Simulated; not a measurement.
**Two states of YbBrO**

```yaml
crystal:
  lattice:
    - [3.75988, 0.00000, 0.00000]
    - [0.00000, 3.75988, 0.00000]
    - [0.00000, 0.00000, 8.25450]
  atoms:
    - { symbol: Br, position: [0.00000, 0.50000, 0.67000] }
    - { symbol: Br, position: [0.50000, 0.00000, 0.33000] }
    - { symbol: Yb, position: [0.00000, 0.50000, 0.13300] }
    - { symbol: Yb, position: [0.50000, 0.00000, 0.86700] }
    - { symbol: O, position: [0.00000, 0.00000, 0.00000] }
    - { symbol: O, position: [0.50000, 0.50000, 0.00000] }
```

Single point with r2SCAN. Cutoff 500 eV, PAW datasets, 5×5×2 (shifted by 0.5, 0.5, 0 steps) k mesh, fermi-dirac filling (width 0.1 eV).

State A: Yb3 up, Yb4 down (collinear spin). State B: Yb3 up, Yb4 up (collinear spin).

Which state is lower, and how do they differ?

State B is lower by 1.0 meV an atom at zero smearing.

```json
{"state": "A", "free energy (meV/atom)": "1.4", "largest moment in a small sphere (μB)": "0.91", "net moment (μB/cell)": "0.00", "gap on mesh (eV)": "0.55", "pressure (GPa)": "2.3", "largest force (eV/Å)": "0.54"}
{"state": "B", "free energy (meV/atom)": "0.0", "largest moment in a small sphere (μB)": "0.91", "net moment (μB/cell)": "1.99", "gap on mesh (eV)": "0.47", "pressure (GPa)": "2.3", "largest force (eV/Å)": "0.54"}
```

Origin: a database entry at a rescaled volume. Caveats: an odd or shifted mesh can miss the band edges, so this level's true gap may be smaller; f shells without a U or exact exchange are poorly placed.

Of two timed runs behind this (inputs of 6 atoms), the shorter took 78 s of wall time and the longer 92 s, on one thread (processor not recorded). The program was a development build.
